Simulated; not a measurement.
Write the native input for the program that does the following.

```
Task                : single point
Functional          : PBEsol
Potentials or basis : built-in PAW
Cutoff              : 420 eV (not typed: the program's choice for these potentials)
k mesh              : 11 × 11 × 11
Occupations         : fermi-dirac, width 0.05 eV
Spin                : collinear spin, ferromagnetic start
Starting moments    : [2.0] μB
Fixed moment        : 2 μB
```

Crystal: Ni.

```
Ni
1.0
    -1.38372    1.38372    1.38372
     1.38372   -1.38372    1.38372
     1.38372    1.38372   -1.38372
Ni
1
Direct
  0.00000 0.00000 0.00000
```

This isn't the form of Ni at room conditions, which is fcc.

One way to write it, as run:

input.yaml

```yaml
crystal:
  lattice:
    - [-1.38371547, 1.38371547, 1.38371547]
    - [1.38371547, -1.38371547, 1.38371547]
    - [1.38371547, 1.38371547, -1.38371547]
  atoms:
    - { symbol: Ni, position: [0.0, 0.0, 0.0], spin: 2.0 }
hamiltonian:
  xc: pbesol
  pseudopotentials: { kind: paw }
magnetization:
  spin_polarized: true
  initial_magnetization: 2.0
  spin_locking: { lock_magnetization: hard }
kpoints:
  mp_grid: { grid: [11, 11, 11] }
scf:
  occupations: { method: fermi_dirac, width: 0.05 }
  lower_state_search: "off"
output:
  forces: true
  stress: true
  eigenvalues: true
  write_density: true
  write_potential: true
  elf: true
  volumetric_format: npy
```

Potentials or basis: built-in PAW.

Launch:

```sh
$ dft run input.yaml --threads 2 --pin off --max-ram 5632MiB --backend cpu --events-out ev --progress --plain --runs-dir out
```

It gave:

```
Pressure        : 28.2 GPa
Net moment      : 2.00 μB per cell
Absolute moment : 2.00 μB per cell
Site moments    : Ni +1.78 μB
```

Caveat: the pressure on the cell as given is tens of GPa; the total moment is fixed, so each spin has its own Fermi level; the PAW data sets come from PBE, with cores solved anew for the run's functional, which leaves a small shift of forces and pressure; the thresholds are loose for stress.

It took 1.2 s on 2 threads of Arm Neoverse V1, on a shared host, peak memory 0.26 GiB.
